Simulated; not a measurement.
## CsFe2As2: which magnetic state is lowest?

Level of theory: DFT PBE, scalar-relativistic, plane waves, PAW.

```xyz
5
Lattice="-1.8358 1.8358 8.0064 1.8358 -1.8358 8.0064 1.8358 1.8358 -8.0064" Properties=species:S:1:pos:R:3 pbc="T T T"
Cs    0.0000    0.0000    0.0000
Fe    0.0000    1.8358    4.0032
Fe    1.8358    0.0000    4.0032
As    0.0000    0.0000   10.4986
As    0.0000    0.0000    5.5143
```

| Item | Value |
| --- | --- |
| plane-wave cutoff | 420 eV |
| Γ-centred k-mesh | 14×14×14 |
| occupation rule | Gaussian smearing, 0.1 eV |
| list of starting moments (μB, in atom order) | 0 4 4 0 0 |
| check for lower electronic states after the SCF | off |

All runs keep this geometry, which isn't relaxed for the lowest state (largest force there 0.489 eV/Å, pressure -0.1 GPa; forces reach 1.10 eV/Å in another state) and needn't be a stable compound; relaxing each order can shift differences of a few meV. Signs run over the atoms with starting moments. The large starts are 0 5 5 0 0 μB. Site moments are spin moments in atom-centred spheres that scale with the neighbour distance. The states are those that the runs reached from these starts; a lower one can exist.

Starts tried: no spin; ferromagnetic; large parallel starting moments; antiferromagnetic in the cell, signs +-. Which state comes out lowest, and what are the moments?

The lowest state is ferromagnetic, reached from the start “ferromagnetic” and the start “large parallel starting moments”, with site moments (μB) Fe +1.22 (×2), As -0.08 (×2).

```
                                  start ends energy above lowest (meV/atom) site moments (μB) gap on mesh (eV) P (GPa)
                                no spin non-magnetic                            41.9                none over 0.05             metal     -1.4
                          ferromagnetic ferromagnetic                            0.00  Fe +1.22 (×2), As -0.08 (×2) metal     -0.1
        large parallel starting moments ferromagnetic                            0.00  Fe +1.22 (×2), As -0.08 (×2) metal     -0.1
antiferromagnetic in the cell, signs +-  antiferromagnetic                            25.3            Fe +1.78, Fe -1.78             metal      2.6
```

Cost: 4 runs of about 18 core-minutes in all, on Arm Neoverse V2 (shared hosts).